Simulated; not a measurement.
Fixed-spin-moment curve of LiMnO₂

Theory: DFT PBE, scalar-relativistic, plane waves, PAW.

```cif
data_structure
_symmetry_space_group_name_H-M 'P 1'
_symmetry_Int_Tables_number 1
_cell_length_a 5.1858
_cell_length_b 5.1858
_cell_length_c 5.1858
_cell_angle_alpha 33.883
_cell_angle_beta 33.883
_cell_angle_gamma 33.883
_cell_volume 38.63
loop_
_atom_site_label
_atom_site_type_symbol
_atom_site_fract_x
_atom_site_fract_y
_atom_site_fract_z
_atom_site_occupancy
Li1 Li 0.50000 0.50000 0.50000 1
Mn1 Mn 0.00000 0.00000 0.00000 1
O1 O 0.25758 0.25758 0.25758 1
O2 O 0.74242 0.74242 0.74242 1
```

```
plane-wave cutoff : 420 eV
Γ-centred k-mesh  : 18×18×18
occupation rule   : Gaussian smearing, 0.1 eV
```

The total moment of the cell is held at each value, at fixed atoms.

Site moments are spin moments in atom-centred spheres that scale with the neighbour distance.

```
held moment (μB/cell) E above lowest (meV/atom) P (GPa) site moments (μB)
                 0.00                      253.4    -22.9          none over 0.05
                 0.62                      193.4    -21.2                Mn +0.59
                 1.25                      146.8    -21.3                Mn +1.16
                 1.88                       59.0    -20.6                Mn +1.70
                 2.50                       37.8    -17.1                Mn +2.23
                 3.12                       28.3    -12.6                Mn +2.74
                 3.75                        0.0     -7.8                Mn +3.22
                 4.38                      118.9     -1.4  Mn +3.49, O +0.18 (×2)
                 5.00                      368.4      6.5  Mn +3.68, O +0.37 (×2)
```

Cost: 9 runs of about 5.6 core-minutes in all, on Intel Xeon 6975P-C (Granite Rapids) (shared hosts).